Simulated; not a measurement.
A 5-atom cell of CsSnBr3 (Pm-3m) from a materials database, relaxed with r2SCAN in a plane-wave code. The symmetry is Pm-3m (No. 221, cubic); a = 5.841 Å in the conventional setting, 39.86 Å³ an atom. Around Cs lie 12 Br at 4.13 Å; around Sn lie 6 Br at 2.92 Å; around Br lie 2 Sn at 2.92 Å and 4 Cs at 4.13 Å.

The axes x, y and z are those of this cell:
```
Cs Sn Br
1.0
     5.84109    0.00000    0.00000
     0.00000    5.84109    0.00000
     0.00000    0.00000    5.84109
Cs Sn Br
1 1 3
Direct
  0.00000 0.00000 0.00000
  0.50000 0.50000 0.50000
  0.50000 0.00000 0.50000
  0.50000 0.50000 0.00000
  0.00000 0.50000 0.50000
```

Unstrained: The PBE gap is direct at R: 0.502 eV. The r2SCAN gap is direct at R: 0.680 eV. With HSE06 the gap is 0.939 eV and direct, at R. Meshes: PBE 4×4×4, r2SCAN 4×4×4, HSE06 4×4×4. Strains are changes of length per length. After each strain the atoms were relaxed again with r2SCAN in this cell and within any symmetry left, so distortions that break it or need a larger cell weren't tested; points keep the names that they have in the unstrained zone. Calculated for a static, non-magnetic cell.

(1) Apply uniaxial -2.84 % along x, other directions held. How far does the gap move, against the unstrained cell?

(2) Apply biaxial +4.07 % in x and y, z held. How far does the gap move, against the unstrained cell?

(3) Apply uniaxial +4.47 % along y, other directions held. How far does the gap move, against the unstrained cell?

(4) Order the strained cells by their HSE06 gap, smallest first.
A. uniaxial -2.84 % along x, other directions held
B. biaxial +4.07 % in x and y, z held
C. uniaxial +4.47 % along y, other directions held

Results:

(1) PBE: the gap goes from 0.502 to 0.269 eV (-0.233 eV). r2SCAN: the gap goes from 0.680 to 0.430 eV (-0.250 eV). HSE06: the gap goes from 0.939 to 0.682 eV (-0.258 eV). The r2SCAN energy rises by 5.8 meV an atom.

(2) PBE: the gap goes from 0.502 to 0.790 eV (+0.288 eV). r2SCAN: the gap goes from 0.680 to 0.988 eV (+0.307 eV). HSE06: the gap goes from 0.939 to 1.279 eV (+0.340 eV). The r2SCAN energy rises by 20.4 meV an atom.

(3) PBE: the gap goes from 0.502 to 0.533 eV (+0.031 eV). r2SCAN: the gap goes from 0.680 to 0.711 eV (+0.030 eV). HSE06: the gap goes from 0.939 to 0.995 eV (+0.056 eV). The r2SCAN energy rises by 10.4 meV an atom.

(4) A (0.68 eV), C (1.00 eV), B (1.28 eV).

Spin-orbit coupling is left out, which matters wherever the heavy atoms make up the band edges.

The meshes of the hybrids are coarse, so their gaps aren't converged to the digits shown.

Wall times with 5 atoms in the input: PBE single point (4 runs), 1.3 to 2.3 s each; r2SCAN single point (4 runs), 3.4 to 5.1 s each; HSE06 single point (4 runs), 67 to 91 s each. They ran on 4 threads of Arm Neoverse V2. Launch command: `dft run input.yaml --threads 4 --pin off --max-ram 4608MiB --backend cpu --events-out ev --progress --plain --runs-dir out`. Each time covers all that its run computed. The hosts were shared, so the times are rough. The program was a development build.
